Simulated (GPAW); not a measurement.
# PrBi (Fm-3m) in GPAW: a series of runs

One crystal, PrBi, is run at these levels: C09-vdW, PBE; tasks: band structure.

Everything below comes from runs of GPAW 26.7.0. Logs are shortened: lines on timing, memory, paths and dates and some standing lists are left out, and cuts for length are marked. The log counts tension as positive stress, the text compression.

**1. The crystal as given**

The structure is cubic, space group Fm-3m (No. 225). Conventional cell: a = 6.448 Å, b = 6.448 Å, c = 6.448 Å, α = 90.00°, β = 90.00°, γ = 90.00°. Bi (site symmetry m-3m) has 6 Pr at 3.22 Å as nearest neighbours. Around Pr (site symmetry m-3m) lie 6 Bi at 3.22 Å.

**2. Band structure, C09-vdW, collinear spin, ferromagnetic start, spin-orbit coupling**

run.py

```python
import numpy as np
from ase.dft.bandgap import bandgap
from ase.io import read, write
from gpaw import GPAW, PW
from gpaw.spinorbit import soc_eigenstates

atoms = read('POSCAR')
atoms.set_initial_magnetic_moments([0.0, 2.0])

calc = GPAW(mode=PW(800),
            xc={'name': 'C09-vdW', 'backend': 'libvdwxc'},
            kpts={'size': (5, 5, 5), 'gamma': True},
            occupations={'name': 'fermi-dirac', 'width': 0.05},
            nbands=28,
            convergence={'density': 1e-05, 'energy': 1e-05},
            maxiter=150,
            txt='gpaw.txt')
atoms.calc = calc
energy = atoms.get_potential_energy()
forces = atoms.get_forces()
calc.write('gs.gpw')
write('result.traj', atoms)
print(f'Energy: {energy:.6f} eV')
print('Forces (eV/A):')
print(forces.round(4))
print('Moments:', calc.get_magnetic_moments().round(3))
print('Fermi level:', round(calc.get_fermi_level(), 4), 'eV')
print(f'Gap: {bandgap(calc)[0]:.4f} eV, direct: {bandgap(calc, direct=True)[0]:.4f} eV')

path = atoms.cell.bandpath('GXWKGLUWLK,UX', npoints=100, eps=1e-4)
bs_calc = calc.fixed_density(kpts=path, symmetry='off', nbands=43,
                             convergence={'bands': 'CBM+6.0', 'eigenstates': 1e-6}, txt='bands.txt')
bs = bs_calc.band_structure()
bs.write('bs.json')
print(f'Gap on the path: {bandgap(bs_calc)[0]:.4f} eV')

soc = soc_eigenstates(bs_calc, theta=54.7, phi=45)
np.savetxt('soc_bands.dat', soc.eigenvalues(), fmt='%.4f')
mesh = soc_eigenstates('gs.gpw', theta=54.7, phi=45)
np.savetxt('soc_mesh.dat', mesh.eigenvalues(), fmt='%.4f')
print('Fermi level with spin-orbit coupling:', round(mesh.fermi_level, 4), 'eV')
```

POSCAR

```
PrBi
1.0
    0.0000000000      3.2240000000      3.2240000000
    3.2240000000      0.0000000000      3.2240000000
    3.2240000000      3.2240000000      0.0000000000
Bi Pr
1 1
Direct
    0.5000000000      0.5000000000      0.5000000000
    0.0000000000      0.0000000000      0.0000000000
```

Potentials or basis: GPAW PAW data sets (gpaw-data 1.2.1), pw.

Launch:

```console
> OMP_NUM_THREADS=1 python run.py
```

gpaw.txt:

```text
__  _  _
 | _ |_)|_||  |
 |__||  | ||/\| - 26.7.0

Input parameters:
  mode=PW(ecut=800.0),
  convergence={'density': 1e-05, 'energy': 1e-05},
  kpts=MonkhorstPack(size=(5, 5, 5), gamma=True),
  maxiter=150,
  nbands=28,
  occupations=Occupations(name='fermi-dirac', width=0.05),
  xc=XC(name='C09-vdW', backend='libvdwxc')

Diagonalizing LCAO Hamiltonian
Converting LCAO to pw mode

                 Bi

       Pr

Atoms  # Å, Bohr magnetons
|   | symbol |        x |        y |        z |    initial magnetic moments |
|---|--------|----------|----------|----------|-----------------------------|
| 0 |     Bi | 3.224000 | 3.224000 | 3.224000 | ( 0.0000,  0.0000,  0.0000) |
| 1 |     Pr | 0.000000 | 0.000000 | 0.000000 | ( 0.0000,  0.0000,  2.0000) |

Unit cell  # Å
| periodic |        x |        y |        z |  lengths |    angles |
|----------|----------|----------|----------|----------|-----------|
|      yes | 0.000000 | 3.224000 | 3.224000 | 4.559425 | 60.000000 |
|      yes | 3.224000 | 0.000000 | 3.224000 | 4.559425 | 60.000000 |
|      yes | 3.224000 | 3.224000 | 0.000000 | 4.559425 | 60.000000 |

Number of symmetries: 48
Symmetry operations  # r_c * U_cc + t_c -> r_c
|    | kind |            matrix            |
|----|------|------------------------------|
|  0 |  σ   |  1, 0, 0,  1, 0,-1,  1,-1, 0 |
|  1 |  C2  |  1, 0, 0,  1,-1, 0,  1, 0,-1 |
|  2 |  E   |  1, 0, 0,  0, 1, 0,  0, 0, 1 |
|  3 |  σ   |  1, 0, 0,  0, 0, 1,  0, 1, 0 |
|  4 |  C4  |  1, 0,-1,  1, 0, 0,  1,-1, 0 |
|  5 |  S6  |  1, 0,-1,  1,-1, 0,  1, 0, 0 |
|  6 |  σ   |  1, 0,-1,  0, 1,-1,  0, 0,-1 |
|  7 |  C3  |  1, 0,-1,  0, 0,-1,  0, 1,-1 |
|  8 |  S6  |  1,-1, 0,  1, 0, 0,  1, 0,-1 |
|  9 |  C4  |  1,-1, 0,  1, 0,-1,  1, 0, 0 |
| 10 |  C3  |  1,-1, 0,  0,-1, 1,  0,-1, 0 |
| 11 |  σ   |  1,-1, 0,  0,-1, 0,  0,-1, 1 |
| 12 |  σ   |  0, 1, 0,  1, 0, 0,  0, 0, 1 |
| 13 |  C4  |  0, 1, 0,  0, 1,-1, -1, 1, 0 |
| 14 |  C3  |  0, 1, 0,  0, 0, 1,  1, 0, 0 |
| 15 |  S6  |  0, 1, 0, -1, 1, 0,  0, 1,-1 |
| 16 |  C2  |  0, 1,-1,  1, 0,-1,  0, 0,-1 |
| 17 |  σ   |  0, 1,-1,  0, 1, 0, -1, 1, 0 |
| 18 |  S4  |  0, 1,-1,  0, 0,-1,  1, 0,-1 |
| 19 |  C4  |  0, 1,-1, -1, 1, 0,  0, 1, 0 |
| 20 |  C3  |  0, 0, 1,  1, 0, 0,  0, 1, 0 |
| 21 |  σ   |  0, 0, 1,  0, 1, 0,  1, 0, 0 |
| 22 |  S6  |  0, 0, 1,  0,-1, 1, -1, 0, 1 |
| 23 |  C4  |  0, 0, 1, -1, 0, 1,  0,-1, 1 |
| 24 |  S4  |  0, 0,-1,  1, 0,-1,  0, 1,-1 |
| 25 |  C3  |  0, 0,-1,  0, 1,-1,  1, 0,-1 |
| 26 |  C2  |  0, 0,-1,  0,-1, 0, -1, 0, 0 |
| 27 |  S6  |  0, 0,-1, -1, 0, 0,  0,-1, 0 |
| 28 |  S4  |  0,-1, 1,  1,-1, 0,  0,-1, 0 |
| 29 |  C4  |  0,-1, 1,  0, 0, 1, -1, 0, 1 |
| 30 |  C2  |  0,-1, 1,  0,-1, 0,  1,-1, 0 |
| 31 |  σ   |  0,-1, 1, -1, 0, 1,  0, 0, 1 |
| 32 |  C3  |  0,-1, 0,  1,-1, 0,  0,-1, 1 |
| 33 |  S6  |  0,-1, 0,  0, 0,-1, -1, 0, 0 |
| 34 |  S4  |  0,-1, 0,  0,-1, 1,  1,-1, 0 |
| 35 |  C2  |  0,-1, 0, -1, 0, 0,  0, 0,-1 |
| 36 |  C2  | -1, 1, 0,  0, 1, 0,  0, 1,-1 |
| 37 |  S6  | -1, 1, 0,  0, 1,-1,  0, 1, 0 |
| 38 |  S4  | -1, 1, 0, -1, 0, 1, -1, 0, 0 |
| 39 |  C3  | -1, 1, 0, -1, 0, 0, -1, 0, 1 |
| 40 |  S6  | -1, 0, 1,  0, 0, 1,  0,-1, 1 |
| 41 |  C2  | -1, 0, 1,  0,-1, 1,  0, 0, 1 |
| 42 |  C3  | -1, 0, 1, -1, 1, 0, -1, 0, 0 |
| 43 |  S4  | -1, 0, 1, -1, 0, 0, -1, 1, 0 |
| 44 |  C2  | -1, 0, 0,  0, 0,-1,  0,-1, 0 |
| 45 |  i   | -1, 0, 0,  0,-1, 0,  0, 0,-1 |
| 46 |  σ   | -1, 0, 0, -1, 1, 0, -1, 0, 1 |
| 47 |  C2  | -1, 0, 0, -1, 0, 1, -1, 1, 0 |

BZ-sampling:
  Number of BZ points: 125
  Number of IBZ points: 10

  Monkhorst-Pack size: [5, 5, 5]
  Monkhorst-Pack shift: [0, 0, 0]

K-points  # in reciprocal-cell coordinates
|   |                                coordinates |     weight |
|---|--------------------------------------------|------------|
| 0 | (  0.00000000,   0.00000000,   0.00000000) | 0.00800000 |
| 1 | (  0.20000000,   0.20000000,   0.00000000) | 0.04800000 |
| 2 | (  0.20000000,   0.20000000,   0.20000000) | 0.06400000 |
| 3 | (  0.40000000,   0.20000000,  -0.20000000) | 0.19200000 |
| 4 | (  0.40000000,   0.20000000,   0.20000000) | 0.09600000 |
| 5 | (  0.40000000,   0.40000000,  -0.40000000) | 0.19200000 |
| 6 | (  0.40000000,   0.40000000,  -0.20000000) | 0.09600000 |
| 7 | (  0.40000000,   0.40000000,   0.00000000) | 0.04800000 |
| 8 | (  0.40000000,   0.40000000,   0.20000000) | 0.19200000 |
| 9 | (  0.40000000,   0.40000000,   0.40000000) | 0.06400000 |

Plane wave coefficients: 3479
Cutoff: 800.0 eV

Spin-components: 2 (collinear spins)
Bands:           28
Projectors:      14
Spin-degeneracy: 1
Datatype:        complex128

Parallelization:
  kpt:    1
  domain: 1
  band:   1

Density:
  Valence electrons: 28.0
  Components: 2
  Grid points: [30 30 30]
  Charge: 0.0  # |e|

Potential:
  Grid points: [30 30 30]

species:
  Bi:
    name:    Bismuth
    Z:       83.0
    valence: 15
    core:    68
    charge:  0.0  # [|e|]
    compensation charges:
      type: gauss
      rc: 0.38  # [Å]
      lmax: 2
    cutoffs:
      filter: 2.23  # [Å]
      core: 2.33  # [Å]
    projectors
    | kind |    occ | energy [eV] | rcut [Å] |
    |------|--------|-------------|----------|
    |   6s |  2.000 |     -14.385 |    1.286 |
    |   6p |  3.000 |      -4.580 |    1.275 |
    |   5d | 10.000 |     -27.119 |    1.349 |
    |    s |        |      12.827 |    1.286 |
    |    p |        |      22.631 |    1.275 |
    |    d |        |       0.093 |    1.349 |

    Using partial waves for Bi as LCAO basis

  Pr:
    name:    Praseodymium
    Z:       59.0
    valence: 13
    core:    46
    charge:  0.0  # [|e|]
    compensation charges:
      type: gauss
      rc: 0.35  # [Å]
      lmax: 2
    cutoffs:
      filter: 1.17  # [Å]
      core: 2.12  # [Å]
    projectors
    | kind |    occ | energy [eV] | rcut [Å] |
    |------|--------|-------------|----------|
    |   5s |  2.000 |     -39.028 |    1.164 |
    |   6s |  2.000 |      -3.462 |    1.164 |
    |   5p |  6.000 |     -21.474 |    1.164 |
    |   6p |  0.000 |      -1.245 |    1.164 |
    |   5d |  0.000 |      -2.024 |    1.164 |
    |   4f |  3.000 |      -1.247 |    1.164 |
    |    d |        |      25.188 |    1.164 |
    |    f |        |      25.964 |    1.164 |

    Using partial waves for Pr as LCAO basis

Reference energy: -836207.930142  # eV

eigensolver:
  PPCG
  Converge bands: occupied
  niter=2

density mixing:
  MSR1-Mixer
  Pratt-step length: 0.05
  Maximum mixing coefficient: 0.75
  Old densities: 10
  SVD Regularization: 0.005
  Good broyden scale: 1.0
  Trust region scale: 1.0
  Backstep threshold: 4.0
  History deletion threshold: 6.0
  Fourier metric: weight=20.0, sigma=0.015

occupation numbers:
  Fermi-Dirac:
    width: 0.0500  # eV

poisson solver:
  ecut: 6400.0  # eV

xc functional:
  name: vdW-C09 with libvdwxc
  Mode: serial
  Semilocal: GGA_X_C09X+LDA_C_PW with 2 nearest neighbor stencil
  Corresponding non-local functional: vdW-DF
  Local blocksize: 60 x 60 x 60
  PAW datasets: PBE

convergence criteria:
- Maximum integral of absolute [dens]ity change: 1e-05 electrons / valence electron
- Maximum [total energy] change in last 3 cyles: 1e-05 eV / valence electron
- Maximum integral of absolute [eigenst]ate change: 4e-08 eV^2 / valence electron
maximum number of iterations: 150

SCF iterations
|iter     | |      energy | eigst |  dens |  magmom |
|---------|-|-------------|-------|-------|---------|
|iter:   1| |  176.807170 | +0.02 |       |  +2.0032|
|iter:   2| |  181.562679 | -1.64 | -0.62 |  +1.9136|
|iter:   3| |  149.166295 | +0.49 | -0.69 |  +1.3677|
|iter:   4| |  185.623918 | -0.37 | -0.22 |  +1.6918|
|iter:   5| |  185.825118 | -1.67 | -1.03 |  +1.8309|
|iter:   6| |  185.822703 | -2.27 | -1.48 |  +1.9221|
|iter:   7| |  185.789323 | -2.99 | -1.68 |  +2.0143|
|iter:   8| |  185.809008 | -3.60 | -1.62 |  +2.0387|
|iter:   9| |  185.810918 | -4.06 | -2.12 |  +2.0279|
|iter:  10| |  185.810614 | -5.10 | -2.76 |  +2.0328|
|iter:  11| |  185.810613 | -5.94 | -3.33 |  +2.0361|
|iter:  12| |  185.810607c| -6.93 | -3.74 |  +2.0370|
|iter:  13| |  185.810603c| -7.88c| -4.26 |  +2.0373|
|iter:  14| |  185.810600c| -8.29c| -4.74 |  +2.0372|
|iter:  15| |  185.810599c| -8.75c| -5.07c|  +2.0372|

Converged in 15 steps
Energy contributions relative to reference atoms: (reference = -836207.930142)

Energy contributions:
  Kinetic:         -30.585546
  Coulomb:          23.590884
  Zero:              0.220845
  External:          0.000000
  Xc:              192.665601
  Entropy:          -0.162371
  Spinorbit:         0.000000
  ----------------------------
  Free energy:     185.729414
  Extrapolated:    185.810599

dipole moment: (-40.390707, -40.390707, -40.390707)  # |e|*Ang

Total magnetic moment: (0.000000, 0.000000, 2.037178)

Local magnetic moments
|        x |        y |         z |
|----------|----------|-----------|
| 0.000000 | 0.000000 | -0.063072 |  # Bi   0
| 0.000000 | 0.000000 |  1.993972 |  # Pr   1

Fermi level: 7.747
Eigenvalues  # (at kpt = [0.000, 0.000, 0.000])
| band index |      eig [eV] | occ [0-1] |      eig [eV] | occ [0-1] |
|------------|---------------|-----------|---------------|-----------|
|          0 |       -28.138 |     1.000 |       -27.154 |     1.000 |
|        ... |               |           |               |           |
|          4 |       -14.263 |     1.000 |       -14.282 |     1.000 |
|          5 |       -14.263 |     1.000 |       -14.282 |     1.000 |
|          6 |       -10.077 |     1.000 |        -9.339 |     1.000 |
|          7 |       -10.077 |     1.000 |        -9.339 |     1.000 |
|          8 |       -10.077 |     1.000 |        -9.339 |     1.000 |
|          9 |        -2.708 |     1.000 |        -2.749 |     1.000 |
[... 8 lines left out ...]
|         18 |         9.066 |     0.000 |         9.316 |     0.000 |
|         19 |         9.066 |     0.000 |         9.316 |     0.000 |
|        ... |               |           |               |           |
|         27 |        20.072 |     0.000 |        20.296 |     0.000 |

No gap
No difference between direct/indirect transitions

Forces  # eV/Ang
|        x |        y |        z |
|----------|----------|----------|
| -0.00000 |  0.00000 | -0.00000 |  # Bi   0
| -0.00000 | -0.00000 |  0.00000 |  # Pr   1

# Writing to gs.gpw (mode='')
```

Run time: 6.5 min. Hardware: 1 thread of Arm Neoverse V1, shared host; peak memory 0.98 GiB.

Results:

* Free energy: 185.7294 eV
* Band gap along the path: none (metal or under the smearing width)
* Net moment: 2.04 μB per cell
* Site moments: Bi -0.06; Pr +1.99 μB

Levels at the corners of the path, in eV from the Fermi level:
| point | band 26 | band 27 | band 28 | band 29 | band 30 | band 31 |
| --- | --- | --- | --- | --- | --- | --- |
| Γ | 0.04 | 0.14 | 0.20 | 0.24 | 0.67 | 1.30 |
| X | -0.16 | -0.07 | -0.04 | 0.04 | 0.05 | 0.09 |
| W | -1.12 | -0.09 | -0.05 | 0.00 | 0.08 | 0.14 |
| K | -0.65 | -0.08 | -0.06 | 0.00 | 0.08 | 0.15 |
| Γ | 0.04 | 0.14 | 0.20 | 0.24 | 0.67 | 1.30 |
| L | -0.99 | -0.10 | -0.05 | -0.01 | 0.11 | 0.12 |
| U | -0.65 | -0.08 | -0.06 | 0.00 | 0.08 | 0.15 |
| W | -1.12 | -0.09 | -0.05 | 0.00 | 0.08 | 0.14 |
| L | -0.99 | -0.10 | -0.05 | -0.01 | 0.11 | 0.12 |
| K | -0.65 | -0.08 | -0.06 | 0.00 | 0.08 | 0.15 |
| U | -0.65 | -0.08 | -0.06 | 0.00 | 0.08 | 0.15 |
| X | -0.16 | -0.07 | -0.04 | 0.04 | 0.05 | 0.09 |

Caveat: one-centre terms of the f shell are cut off; the magnetic or orbital state may not be the lowest; spin-orbit coupling was added after a scalar SCF, so levels and gaps hold it while energy, forces, pressure and moments don't; this program's spin-orbit splittings come out too wide for heavy elements; the PAW data sets were made with another functional, which shifts forces and pressure a little; without U or exact exchange the f levels are misplaced, which can close gaps and shift moments and volumes.

**3. Band structure, PBE, collinear spin, ferromagnetic start**

run.py, as its differences from that of step 2:

```diff
@@ -1,12 +1,18 @@
-import numpy as np
+from ase import Atoms
 from ase.dft.bandgap import bandgap
-from ase.io import read, write
-from gpaw import GPAW, PW
-from gpaw.spinorbit import soc_eigenstates
+from ase.io import write
+from gpaw import GPAW
 
-atoms = read('POSCAR')
+atoms = Atoms(['Bi', 'Pr'],
+              cell=[[0.0, 3.224, 3.224],
+                    [3.224, 0.0, 3.224],
+                    [3.224, 3.224, 0.0]],
+              scaled_positions=[[0.5, 0.5, 0.5],
+                                [0.0, 0.0, 0.0]],
+              pbc=True)
 atoms.set_initial_magnetic_moments([0.0, 2.0])
 
-calc = GPAW(mode=PW(800),
-            xc={'name': 'C09-vdW', 'backend': 'libvdwxc'},
+calc = GPAW(mode='fd',
+            h=0.2,
+            xc='PBE',
             kpts={'size': (5, 5, 5), 'gamma': True},
@@ -35,7 +41 @@
 print(f'Gap on the path: {bandgap(bs_calc)[0]:.4f} eV')
-
-soc = soc_eigenstates(bs_calc, theta=54.7, phi=45)
-np.savetxt('soc_bands.dat', soc.eigenvalues(), fmt='%.4f')
-mesh = soc_eigenstates('gs.gpw', theta=54.7, phi=45)
-np.savetxt('soc_mesh.dat', mesh.eigenvalues(), fmt='%.4f')
-print('Fermi level with spin-orbit coupling:', round(mesh.fermi_level, 4), 'eV')
```

Potentials or basis: GPAW PAW data sets (gpaw-data 1.2.1), fd.

Launch:

```console
> OMP_NUM_THREADS=1 python run.py
```

Wall time 10 min (1 thread of Arm Neoverse V1, shared host); peak memory 1.5 GiB.

The run converged. Its results:

* Free energy: -11.5060 eV
* Band gap along the path: none (metal or under the smearing width)
* Net moment: 2.04 μB per cell
* Site moments: Bi -0.06; Pr +1.98 μB

Levels at the corners of the path, in eV from the Fermi level:
Spin up:
| point | band 13 | band 14 | band 15 | band 16 | band 17 | band 18 |
| --- | --- | --- | --- | --- | --- | --- |
| Γ | -0.49 | -0.05 | 0.10 | 0.10 | 0.10 | 1.28 |
| X | -0.67 | -0.24 | 0.00 | 0.04 | 0.04 | 0.05 |
| W | -1.62 | -0.02 | -0.02 | 0.03 | 0.03 | 0.09 |
| K | -1.08 | -0.04 | 0.00 | 0.03 | 0.06 | 0.06 |
| Γ | -0.49 | -0.05 | 0.10 | 0.10 | 0.10 | 1.28 |
| L | -1.60 | -0.02 | -0.01 | -0.01 | 0.09 | 0.09 |
| U | -1.08 | -0.04 | 0.00 | 0.03 | 0.06 | 0.06 |
| W | -1.62 | -0.02 | -0.02 | 0.03 | 0.03 | 0.09 |
| L | -1.60 | -0.02 | -0.01 | -0.01 | 0.09 | 0.09 |
| K | -1.08 | -0.04 | 0.00 | 0.03 | 0.06 | 0.06 |
| U | -1.08 | -0.04 | 0.00 | 0.03 | 0.06 | 0.06 |
| X | -0.67 | -0.24 | 0.00 | 0.04 | 0.04 | 0.05 |
Spin down:
```tsv
point	band 9	band 10	band 11	band 12	band 13	band 14	band 15	band 16	band 17	band 18
Γ	-17.21	-10.55	0.20	0.20	0.20	1.35	1.51	1.51	1.52	1.56
X	-17.29	-10.00	-1.77	-0.33	-0.33	0.00	1.36	1.37	1.40	1.41
W	-17.28	-9.75	-1.79	-1.52	-1.52	1.25	1.25	1.39	1.39	1.43
K	-17.24	-9.77	-1.95	-1.68	-0.97	0.99	1.34	1.37	1.41	1.41
Γ	-17.21	-10.55	0.20	0.20	0.20	1.35	1.51	1.51	1.52	1.56
L	-17.16	-9.40	-3.43	-1.56	-1.56	1.25	1.35	1.35	1.44	1.44
U	-17.24	-9.77	-1.95	-1.68	-0.97	0.99	1.34	1.37	1.41	1.41
W	-17.28	-9.75	-1.79	-1.52	-1.52	1.25	1.25	1.39	1.39	1.43
L	-17.16	-9.40	-3.43	-1.56	-1.56	1.25	1.35	1.35	1.44	1.44
K	-17.24	-9.77	-1.95	-1.68	-0.97	0.99	1.34	1.37	1.41	1.41
U	-17.24	-9.77	-1.95	-1.68	-0.97	0.99	1.34	1.37	1.41	1.41
X	-17.29	-10.00	-1.77	-0.33	-0.33	0.00	1.36	1.37	1.40	1.41
```

Caveat: one-centre terms of the f shell are cut off; the real-space grid adds noise to forces; the magnetic or orbital state may not be the lowest; this data set isn't filtered on real-space grids, so forces and energies are noisy; spin-orbit coupling is left out, which moves the levels of the heavy elements; without U or exact exchange the f levels are misplaced, which can close gaps and shift moments and volumes. The state reached can hang on the start; a lower one may exist.
